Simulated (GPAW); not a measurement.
Runs of GPAW 26.7.0 on ScS. Symmetry: Fm-3m, No. 225, cubic system. Conventional cell: a = 5.166 Å, b = 5.166 Å, c = 5.166 Å, α = 90.00°, β = 90.00°, γ = 90.00°. Sc (site symmetry m-3m) has 6 S at 2.58 Å as nearest neighbours. Around S (site symmetry m-3m) lie 6 Sc at 2.58 Å. 

```tsv
task	level	potentials or basis	cell	eigensolver	optimizer	fmax	max steps	target pressure	gap on the mesh (eV)	pressure (GPa)	relaxed volume (Å³/atom)
relaxation of cell and atoms	BLYP	PAW data sets generated in the run's folder for this functional, pw	relaxed to 1 GPa	davidson	FIRE	0.05 eV/Å	40	1 GPa	none	0.9	-
band structure	RPBE	the program's PAW data sets (release 1.2.1) made for this functional, pw	as given	-	-	-	-	-	-	(b)	-
band structure	revPBE	the program's PAW data sets (release 1.2.1) made for this functional, pw	as given	-	-	-	-	-	-	5.0	-
relaxation of cell and atoms	RPBE+D4	the program's PAW data sets (release 1.2.1) made for this functional, pw	relaxed to 1 GPa	-	BFGS	0.05 eV/Å	100	1 GPa	none	1.1	-
band structure	BLYP	PAW data sets generated in the run's folder for this functional, pw	as given	davidson	-	-	-	-	-	7.8	-
relaxation of cell and atoms	RPBE	the program's PAW data sets (release 1.2.1) made for this functional, pw	relaxed	-	BFGS	0.05 eV/Å	40	-	none	0.2	(a)
relaxation of cell and atoms	BLYP+D3(BJ)	PAW data sets generated in the run's folder for this functional, pw	relaxed	davidson	FIRE	0.02 eV/Å	40	-	none	0.1	16.91
relaxation of cell and atoms	BLYP+D4	PAW data sets generated in the run's folder for this functional, pw	relaxed to -1 GPa	davidson	BFGS	0.01 eV/Å	40	-1 GPa	none	-1.0	-
```

Alike in all rows: no spin polarisation; k mesh 9 × 9 × 9; cutoff (eV) 600; smearing fermi-dirac 0.05 eV.

Question: Fill in the values left out.

Answer: (a) 18.17; (b) 5.8.

Caveats: the real-space grid changes only in steps as the cell moves (some runs); pairwise dispersion overbinds metals, which lowers pressure and volume (some runs).

A gap of «none» marks a metal or a gap under the smearing width.

Runs at the PBE level aren't shown here.

Time and hardware: 8 timed runs behind this (inputs of 2 atoms) took 43 s to 3.4 min of wall time each (median 95 s), on one thread of Arm Neoverse V1. For example: revPBE band structure, 43 s; RPBE band structure, 49 s; BLYP band structure, 91 s; RPBE+D4 cell relaxation, 1.7 min; BLYP+D3(BJ) cell relaxation, 2.6 min; BLYP cell relaxation, 3.4 min. The times give a sense of scale, and aren't a controlled comparison. The hosts were shared with other jobs, which can slow a run.
